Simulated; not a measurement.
Input and command of a calculation (plane waves; scalar-relativistic PAW potentials unless the input names others):

```yaml
crystal:
  lattice:
    - [0.0, 2.8755381312, 2.8755381312]
    - [2.8755381312, 0.0, 2.8755381312]
    - [2.8755381312, 2.8755381312, 0.0]
  atoms:
    - { symbol: Mn, position: [0.5, 0.5, 0.5], spin: 2.89 }
    - { symbol: Mn, position: [0.25, 0.25, 0.25], spin: -0.94 }
    - { symbol: Mn, position: [0.75, 0.75, 0.75], spin: -0.94 }
    - { symbol: Ge, position: [0.0, 0.0, 0.0] }
basis:
  ecutwfc: 420
kpoints:
  mp_grid: { grid: [12, 12, 12] }
hamiltonian:
  xc: pbe
scf:
  occupations: { method: gaussian, width: 0.1 }
  max_iter: 75
output:
  forces: true
  eigenvalues: true
  stress: true
magnetization:
  spin_polarized: "yes please"
```

```bash
dft run input.yaml --threads 1 --pin off --max-ram 2560MiB --backend cpu --events-out ev --progress --plain --runs-dir out
```

**Question.** What will the program do with this input?

**Answer.** The program refuses it, because of a value of the wrong type (magnetization.spin_polarized: true → "yes please"). With the sound run's settings it is accepted.

Abridged log:
```
Error: YAML parse error: error: line 25 column 19: invalid boolean (strict mode expects true/false)
  --> <input>:25:19
   |
23 |   stress: true
24 | magnetization:
25 |   spin_polarized: "yes please"
   |                   ^ invalid boolean (strict mode expects true/false)
```